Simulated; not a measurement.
**GdZn (Pm-3m): equation of state**

The task here is to estimate one member of a computed series from the others.

Program: an electronic-structure code. Level of theory: DFT PBE+U (U_eff = 6 eV on Gd 4f), scalar-relativistic, plane waves, PAW. These are calculated values, not measurements.

## The structure to begin with

It takes space group Pm-3m (No. 221, cubic). Conventional cell: a = 3.611 Å, b = 3.611 Å, c = 3.611 Å, α = 90.00°, β = 90.00°, γ = 90.00°. Gd (site symmetry m-3m) has 8 Zn at 3.13 Å as nearest neighbours. Zn (site symmetry m-3m) has 8 Gd at 3.13 Å as nearest neighbours.

Structure file:

```cif
data_structure
_symmetry_space_group_name_H-M 'Pm-3m'
_symmetry_Int_Tables_number 221
_cell_length_a 3.6109
_cell_length_b 3.6109
_cell_length_c 3.6109
_cell_angle_alpha 90.000
_cell_angle_beta 90.000
_cell_angle_gamma 90.000
_cell_volume 47.08
loop_
_atom_site_label
_atom_site_type_symbol
_atom_site_symmetry_multiplicity
_atom_site_Wyckoff_symbol
_atom_site_fract_x
_atom_site_fract_y
_atom_site_fract_z
_atom_site_occupancy
Gd1 Gd 1 a 0.00000 0.00000 0.00000 1
Zn1 Zn 1 b 0.50000 0.50000 0.50000 1
```

This cell comes from an earlier session at PBE+U (U_eff = 6 eV on Gd 4f): 23.540 Å³/atom at 0.00 GPa, on a 12×12×12 mesh.

Volume factors to run: 0.980, 1.020, 0.960, 1.040.

The first run:

Input file input.yaml:

```yaml
crystal:
  lattice:
    - [3.5866415573, 0.0, 0.0]
    - [0.0, 3.5866415573, 0.0]
    - [0.0, 0.0, 3.5866415573]
  atoms:
    - { symbol: Gd, position: [0.0, 0.0, 0.0], spin: 8.02 }
    - { symbol: Zn, position: [0.5, 0.5, 0.5] }
basis:
  ecutwfc: 420
  ecutrho_ratio: 4
kpoints:
  mp_grid: { grid: [12, 12, 12] }
hamiltonian:
  xc: pbe
  hubbard:
    sites:
      - { species: Gd, l: f, u_eff: 6.0, starting_ns: start.occupation_matrices }
    ns_hold: { iters: 6 }
scf:
  occupations: { method: gaussian, width: 0.05 }
  lower_state_search: "off"
output:
  forces: true
  stress: true
  eigenvalues: true
  populations: true
  hubbard: { sites: [{ species: Gd, l: f }] }
magnetization:
  spin_polarized: true
```

The open shells start from the occupation matrices of the run at the neighbouring geometry (file start.occupation_matrices).

Started as:

```bash
$ dft run input.yaml --threads 2 --pin off --max-ram 5120MiB --backend cpu --events-out ev --progress --plain --runs-dir out
```

Steps of the session up to this table: At 0.980 of the relaxed volume; At 1.020 of the relaxed volume; Volume × 0.960; Volume × 1.040.

One of the session's tables, all rows but one given; the rest of the session is left out.

It belongs to the step «Energy and pressure against volume». 

```
volume (Å³/atom)  energy (meV/atom)  pressure (GPa)
          22.598               7.06            2.53
          23.069                  ?               ?
          23.540               0.00            0.00
          24.011               1.65           -1.07
          24.482               6.29           -2.04
```

Q: Estimate the row for volume (Å³/atom) = 23.069 from the others.

Worked estimate for «energy (meV/atom)». A straight line through the neighbours (22.598, 7.06) and (23.540, 0.00) gives 7.06 + (0.00 − 7.06) × (23.069 − 22.598) / (23.540 − 22.598) = 3.53; a parabola fitted to 3 rows on both sides gives 1.80.

**Answer.** energy (meV/atom): 1.66; pressure (GPa): 1.20. In «energy (meV/atom)» the line misses by +1.87 and the parabola by +0.14.

Caveats from the session: Warnings in the runs' records: filled band counts differ across k points, stability check not made.

Timing: 5 of the runs behind this (inputs of 2 atoms) needed 12 to 32 s of wall time each (median 15 s), on 2 threads of AMD EPYC 7R43 (Zen 3). The hosts were shared, and the program was a development build.
